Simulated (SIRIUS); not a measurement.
# TlF in SIRIUS: convergence with density cutoff

Input of the first run (density cutoff 4262.5 eV); the others differ in this setting and in those tied to it:

File sirius.json:

```json
{
  "control": {
    "processing_unit": "cpu",
    "verbosity": 2,
    "num_bands_to_print": 17,
    "print_forces": true,
    "print_stress": true
  },
  "parameters": {
    "electronic_structure_method": "pseudopotential",
    "xc_functionals": ["XC_GGA_X_PBE", "XC_GGA_C_PBE"],
    "gk_cutoff": 7.8,
    "pw_cutoff": 17.7,
    "ngridk": [7, 7, 7],
    "shiftk": [0, 0, 0],
    "smearing": "fermi_dirac",
    "smearing_width": 0.0018374661,
    "num_bands": 17,
    "num_mag_dims": 0,
    "num_dft_iter": 100,
    "energy_tol": 1e-08,
    "density_tol": 1e-06
  },
  "iterative_solver": {
    "type": "davidson",
    "min_tolerance": 1e-10
  },
  "mixer": {
    "type": "anderson",
    "beta": 0.7,
    "max_history": 8
  },
  "settings": {
    "tol_ne": 1e-10
  },
  "unit_cell": {
    "lattice_vectors": [
      [-0.466844301383, 0.466844301383, 0.751074428092],
      [0.466844301383, -0.466844301383, 0.751074428092],
      [0.466844301383, 0.466844301383, -0.751074428092]
    ],
    "lattice_vectors_scale": 7.6990531498,
    "atom_coordinate_units": "lattice",
    "atom_types": ["Tl", "F"],
    "atom_files": {
      "Tl": "Tl.json",
      "F": "F.json"
    },
    "atoms": {
      "Tl": [
        [0.0, 0.0, 0.0]
      ],
      "F": [
        [0.5, 0.5, 0.0]
      ]
    }
  }
}
```

Potentials or basis: SSSP 1.3.0 PBE efficiency.

Command:

```console
$ upf_to_json Tl_pbe_v1.2.uspp.F.UPF
$ upf_to_json f_pbe_v1.4.uspp.F.UPF
$ OMP_NUM_THREADS=1 sirius.scf --input=sirius.json --output=out.json --task=0
```

Hardware: 1 thread of Arm Neoverse V2, with other jobs on the host.

```tsv
density cutoff	energy less the tightest run, at zero smearing (meV/atom)	SCF cycles	CPU time (s)	peak memory (GiB)
4262.5 eV	-0.31	22	70	0.38
5388 eV	-0.02	22	72	0.44
6645.2 eV	-0.21	22	74	0.51
8777.8 eV	-0.07	22	73	0.65
11206.9 eV	-0.02	22	78	0.75
14996.7 eV	0.00	22	84	1.1
```

Against the tightest run, the energy stays within 1 meV/atom from 4262.5 eV on. The tightest run that finished is the yardstick and may itself not be fully converged.
